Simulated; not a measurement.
Write a Python script for the program, Python API that makes a Berry-phase polarisation of SnS2, space group P6_3mc. Settings (first run): LDA, PAW, the default cutoff (420 eV here), 6×6×2 k-points, fixed occupations.

```
Sn S
1.0
     3.67585    0.00000    0.00000
    -1.83792    3.18338    0.00000
     0.00000    0.00000   12.33895
Sn S
2 4
Direct
  0.33333 0.66667 0.62501
  0.66667 0.33333 0.12501
  0.66667 0.33333 0.74340
  0.33333 0.66667 0.24340
  0.00000 0.00000 0.00659
  0.00000 0.00000 0.50659
```

The script, `berry_sns2.py`:
```python
"""Berry-phase polarisation of SnS2, and a Born charge from a small shift."""

import warnings

import dft as az
import numpy as np
from pymatgen.core import Lattice, Structure
from pymatgen.io.ase import AseAtomsAdaptor


def main() -> None:
    warnings.simplefilter("ignore", az.DeckWarning)

    pmg_structure = Structure(
        Lattice([(3.675847, 0.0, 0.0), (-1.837923, 3.183377, 0.0), (0.0, 0.0, 12.338949)]),
        ["Sn", "Sn", "S", "S", "S", "S"],
        [
            (1 / 3, 2 / 3, 0.62501),
            (2 / 3, 1 / 3, 0.12501),
            (2 / 3, 1 / 3, 0.743404),
            (1 / 3, 2 / 3, 0.243404),
            (0.0, 0.0, 0.006588),
            (0.0, 0.0, 0.506588),
        ],
    )
    crystal = az.Crystal.from_ase(AseAtomsAdaptor.get_atoms(pmg_structure))

    def berry(structure):
        return (
            structure.calculation()
            .functional("LDA")
            .kpoints(6, 6, 2, center="gamma")  # sampling of the Brillouin zone
            .occupations("fixed")  # whole-number filling, right only where there is a gap
            .polarization()
            .run()
            .polarization()
        )


    vectors = np.array(crystal.lattice.vectors)
    shifted = crystal.move(0, to=np.array(crystal.sites[0].position) + 0.01 * np.linalg.inv(vectors)[2])
    before, after = berry(crystal), berry(shifted)
    for label, p in (("as typed", before), ("shifted", after)):
        print(label, "reduced polarisation:", [round(axis.reduced, 4) for axis in p.axes], "modulo", p.modulus)
    # take the change on the nearest branch, then turn it into a dipole per cell
    change = np.array([b.reduced - a.reduced for a, b in zip(before.axes, after.axes)])
    change -= before.modulus * np.round(change / before.modulus)
    dipole = change @ vectors
    print("dipole change (e A):", np.round(dipole, 4) + 0.0)
    print("column of the Born charge of", crystal.sites[0].symbol, "for a shift along z:", np.round(dipole / 0.01, 2) + 0.0)


if __name__ == "__main__":
    main()
```

```console
$ python berry_sns2.py
as typed reduced polarisation: [20.0, 20.0, 20.0003] modulo 2
shifted reduced polarisation: [20.0, 20.0, 20.0015] modulo 2
dipole change (e A): [0.     0.     0.0148]
column of the Born charge of Sn for a shift along z: [0.   0.   1.48]
```

Caveats:
- The structure comes from a database of computed cells and needn't be a stable or known phase.
- Polarisation is defined up to a quantum, so only the change along a continuous path has meaning.
- Wall time of the script: 11 s on 1 thread of AMD EPYC 9R45 96-Core Processor (Zen 5), on a shared host, peak memory 0.56 GiB.

(Lines on the test bed's own set-up are left out of the output.)
